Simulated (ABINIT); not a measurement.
Ta2C:

```
Ta C
1.0
     3.10590    0.00000    0.00000
    -1.55295    2.68979    0.00000
     0.00000    0.00000    4.94640
Ta C
2 1
Direct
  0.66667 0.33333 0.74799
  0.33333 0.66667 0.25201
  0.00000 0.00000 0.00000
```

Base run:

* Program: ABINIT 10.8.3 (patched build)
* Functional: revPBE
* Potentials or basis: JTH PAW PBE v2.0
* Cutoff: 626 eV
* k mesh: 10 × 10 × 6
* Occupations: fermi-dirac, width 0.05 eV
* Spin: no spin polarisation

Its results: band gap on the k mesh none (metal or under the smearing width); pressure 6.4 GPa; largest force 0.299 eV/Å.

Problem. After a change of settings the same cell gave: band gap on the k mesh none (metal or under the smearing width); pressure 1.9 GPa; largest force 0.304 eV/Å. Which change was it?
A. functional from revPBE to SCAN
B. functional from revPBE to r2SCAN
C. functional from revPBE to RPBE
D. functional from revPBE to PBEsol

Solution. B.

Caveats: the PAW data sets were made with another functional, which shifts forces and pressure a little.

Runs at the PBE level aren't shown here.

Cost: 10 timed runs behind this (inputs of 3 atoms) took 85 s to 5.1 min of wall time each (median 96 s), on one thread of Arm Neoverse V1. Among them: revPBE single point, 90 s; r2SCAN single point, 5.1 min. The times give a sense of scale, and aren't a controlled comparison. The hosts were shared, so the times are rough.
